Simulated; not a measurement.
CaSi: strain energy, fitted

CaSi, Cmcm, a = 4.473 Å, b = 10.660 Å, c = 3.862 Å. The structure is a COD entry; whether it is the stable form wasn't checked. The program: PBEsol, PAW, 420 eV, Γ-centred 8×4×10 mesh on 8 atoms, Gaussian smearing 0.10 eV; no spin polarisation. Series: biaxial strain in the a-b plane, c and atoms relaxed; x is the strain in per cent. y is the free energy over the unstrained cell, V0 = 23.018 Å³/atom.

| x (%) | y (meV/atom) |
| --- | --- |
| -6.0 | ? |
| -4.0 | 28.90 |
| -2.0 | 6.72 |
| 0.0 | 0.00 |
| 2.0 | 6.80 |
| 4.0 | 25.47 |
| 6.0 | 54.25 |

Task: Fit y = c2 x² + c3 x³ to the other rows, turn c2 into a modulus, and predict the missing energy.

Result: Least squares on the rows shown. y = 1.6896 x² − 0.029815 x³. In eV per unit strain² c2 is 16.90; M is the biaxial modulus (E = M V0 ε²): 16.90 × 160.2 / (23.018) = 118 GPa. The unstrained cell keeps some stress along the strain, worth a slope of 0.12 meV/atom per %, which the form leaves out. At x = -6.0 the fit asked for gives 67.27 meV/atom. The run gave 68.60 meV/atom, so the fit is 1.33 meV/atom too low, 1.9 % of the span of the series, against an rms of 0.24 meV/atom on the fitted rows. The row lies outside the fitted range. With a term in x⁴ added, a fit to the same known rows predicts 65.77 meV/atom, further off still.

Cost: 7 runs of about 15 core-minutes in all, on Arm Neoverse V2 (shared hosts).